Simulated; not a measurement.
**Mixing Gd and Y in the structure of GdAlGe**

Computed with a plane-wave PAW code (scalar-relativistic, PAW set soft_2): r2SCAN, collinear spin where a start has a moment, 500 eV cutoff, k-mesh 4×4×4.

End member GdAlGe, relaxed:

Space group Cmcm (No. 63). a = 4.051 Å, b = 10.564 Å, c = 5.798 Å, α = 90.00°, β = 90.00°, γ = 90.00°
| atom | site | symmetry | x | y | z |
| --- | --- | --- | --- | --- | --- |
| Al | 4a | 2/m.. | 0.0000 | 0.0000 | 0.0000 |
| Gd | 4c | m2m | 0.5000 | 0.8102 | 0.7500 |
| Ge | 4c | m2m | 0.0000 | 0.6039 | 0.7500 |

The end members, relaxed in this structure: Gd: 20.67 Å³ an atom; Y: 20.27 Å³ an atom. The 6 Gd sites of a small cell are then shared in one or more ways, and cell and atoms relax.

Problem. What does mixing cost, and does the volume follow the mean of the end members?

Solution. 

```
sites taken  mixing energy (meV a mixed site)  volume (Å³ an atom)  volume over the mean of the ends (%)  moment (μB)
  5 Gd, 1 Y                              -1.7                20.60                                   0.0         35.2
  3 Gd, 3 Y                              -2.9                20.46                                  -0.1         21.1
```

Mixing costs or gains less than 20 meV a site, which is within the noise of k mesh and relaxation, so the sign isn't settled. Ideal mixing entropy is worth up to 18 meV a site at 300 K and 60 meV at 1000 K, so the crystal should mix when hot.

One relaxed mixed cell (Gd5YAl6Ge6):

```
mixed
1.0
     4.0551    0.0005   -5.7852
     6.0825    5.2697   -0.0006
     6.0814   -5.2684   -0.0004
Al Gd Y Ge
6 5 1 6
Direct
  0.5002 0.8325 0.8326
  0.4994 0.1664 0.1662
  0.4996 0.4993 0.5002
  0.0000 0.6657 0.6663
  0.0000 0.9996 0.9997
  0.9995 0.3330 0.3330
  0.7495 0.0596 0.4395
  0.7499 0.7266 0.1059
  0.2500 0.6061 0.2261
  0.2496 0.9392 0.5596
  0.2498 0.2728 0.8930
  0.7500 0.3936 0.7721
  0.7495 0.3540 0.1446
  0.7500 0.6867 0.4788
  0.7502 0.0213 0.8120
  0.2486 0.3115 0.5211
  0.2513 0.6444 0.8538
  0.2497 0.9788 0.1870
```

Caveats: Gd without a U keeps its half-filled shell, but its 4f levels lie too near the Fermi level; open f or d shells may hold a state above the lowest; a small cell repeats its arrangement periodically, so this isn't a truly random crystal; the end members kept the symmetry of the structure while the mixed cells were free to distort, which can lower these; an end member made by putting another element on the site need not exist, and other phases weren't compared.

Wall time of the runs, where recorded: r2SCAN single point (2 runs, 18 atoms), 15 s to 2.2 min each; r2SCAN cell relaxation (4 runs, 6 to 18 atoms), 22 s to 15 min each. They ran on 8 threads of Arm Neoverse V2. Launch command: `dft run input.yaml --threads 8 --pin off --max-ram 14336MiB --backend cpu --events-out ev --progress --plain --runs-dir out`. This isn't a like-for-like benchmark. The hosts were shared with other jobs. The program was a development build.
